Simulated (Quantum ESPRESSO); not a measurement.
# SbSI under changes of volume

One of the cells (29.726 Å³/atom); the others are scaled copies at fixed shape and fractional positions:

```xyz
12
Lattice="8.4900 0.0000 0.0000 0.0000 4.1600 0.0000 0.0000 0.0000 10.1000" Properties=species:S:1:pos:R:3 pbc="T T T"
I     8.3627    3.1200    6.8175
I     0.1273    1.0400    3.2825
I     4.1177    3.1200    8.3325
I     4.3723    1.0400    1.7675
Sb    3.2432    3.1200    3.7370
Sb    5.2468    1.0400    6.3630
Sb    7.4882    3.1200    1.3130
Sb    1.0018    1.0400    8.7870
S     5.6459    3.1200    4.4440
S     2.8442    1.0400    5.6560
S     1.4009    3.1200    0.6060
S     7.0892    1.0400    9.4940
```

- Program: Quantum ESPRESSO 7.5
- Functional: PBEsol
- Potentials or basis: GBRV 1.5 PBEsol
- Cutoff: 612 eV
- Density cutoff: 4898 eV
- k mesh: 1 × 3 × 1
- Occupations: fermi-dirac, width 0.05 eV
- Spin: no spin polarisation

| volume (Å³/atom) | energy over the lowest point (meV/atom) | pressure (GPa) | gap on the mesh (eV) |
| --- | --- | --- | --- |
| 27.943 | 0.00 | 0.4 | 2.12 |
| 28.537 | 0.37 | -0.8 | 2.09 |
| 29.132 | 4.79 | -1.8 | 2.05 |
| 29.726 | 12.86 | -2.7 | 2.02 |
| 30.321 | 24.11 | -3.5 | 1.98 |
| 30.915 | 38.29 | -4.2 | 1.95 |
| 31.510 | ? | ? | ? |

What does the run at 31.510 Å³/atom give?

Energy over the lowest point 55.00 meV/atom; pressure -4.9 GPa; gap on the mesh 1.92 eV.

Worked out: A Birch-Murnaghan fit of order 3 (a polynomial in V^(-2/3)) to the other rows has its minimum at 28.19 Å³/atom with B0 = V·E''(V) = 55 GPa and B' = 4.4 at fixed shape and positions, which overstates the stiffness. It gives 55.05 meV/atom at 31.510 Å³/atom, against the run's 55.00, and -dE/dV = -4.8 GPa, against -4.9. A straight line through the other rows of the gap, of slope -1.71 eV per unit of ln V (its deformation potential), extrapolates to 1.92 eV, against the run's 1.92.

Energies are extrapolated to zero smearing.

Caveats: all runs use coarse meshes; spin-orbit coupling is left out, which moves the levels of the heavy elements; an odd mesh through Γ misses points on the zone boundary, where band edges often lie.

Time and hardware: 7 timed runs behind this (PBEsol single point; inputs of 12 atoms) took 33 to 39 s of wall time each (median 35 s), on 2 MPI ranks of AMD EPYC 9R45 (Zen 5). Launch command: `OMP_NUM_THREADS=1 mpirun -n 2 pw.x -in pw.in > pw.out`. The hosts were shared with other jobs, which can slow a run.
